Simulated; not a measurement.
CrN:

```xyz
2
Lattice="0.0000 2.1999 2.1999 2.1999 0.0000 2.1999 2.1999 2.1999 0.0000" Properties=species:S:1:pos:R:3 pbc="T T T"
Cr    3.2998    3.2998    3.2998
N     0.0000    0.0000    0.0000
```

The cell comes from a database or a generator and needn't be the stable form of this composition.

```yaml
Program: an electronic-structure code
Task: relaxation of cell and atoms
Functional: PBEsol
Dispersion: D3(BJ)-ATM
Potentials_or_basis: built-in PAW
Cutoff: "420 eV (not typed: the program's choice for these potentials)"
k_mesh: 10 × 10 × 10
Occupations: fermi-dirac, width 0.05 eV
Spin: collinear spin, ferromagnetic start
Starting_moments: "[3.0, 0.0] μB"
```

At the start: volume 10.65 Å³/atom.

Task: Where does the relaxation end?

Result: It ends after 7 steps and the volume is 9.99 Å³/atom (-6.1 %); space group F-43m (No. 216, to 0.05 Å); moment 1.62 μB per cell.

Step by step:
```tsv
step	energy change (eV)	largest force (eV/Å)	volume (Å³)
1	0.0000	0.0000	21.29
2	-0.0408	0.0000	20.62
3	-0.0549	0.0000	20.01
4	-0.0549	0.0000	20.01
5	-0.0517	0.0000	20.01
6	-0.0518	0.0000	19.98
7	-0.0518	0.0000	19.98
```

Final structure:
```
CELL_PARAMETERS angstrom
0.00000 2.15384 2.15384
2.15384 0.00000 2.15384
2.15384 2.15384 0.00000
ATOMIC_POSITIONS crystal
Cr 0.75000 0.75000 0.75000
N 0.00000 0.00000 0.00000
```

Caveat: the plane-wave basis is chosen anew once the cell has moved, so the energies of steps on either side of that aren't comparable; the pressure holds a Pulay correction of +0.5 GPa for the finite cutoff; a cell with one magnetic atom can't hold antiferromagnetic order, which such compounds often take; pairwise dispersion overbinds metals, which lowers pressure and volume; the PAW data sets come from PBE, with cores solved anew for the run's functional, which leaves a small shift of forces and pressure.

Cost: the run behind this (2 atoms in its input) took 14 s of wall time on 2 threads of AMD EPYC 7R43 (Zen 3), with a peak memory of 0.37 GiB. The command was `dft run input.yaml --threads 2 --pin off --max-ram 5632MiB --backend cpu --events-out ev --progress --plain --runs-dir out`. The host was shared, so the time is rough. The program was a development build.
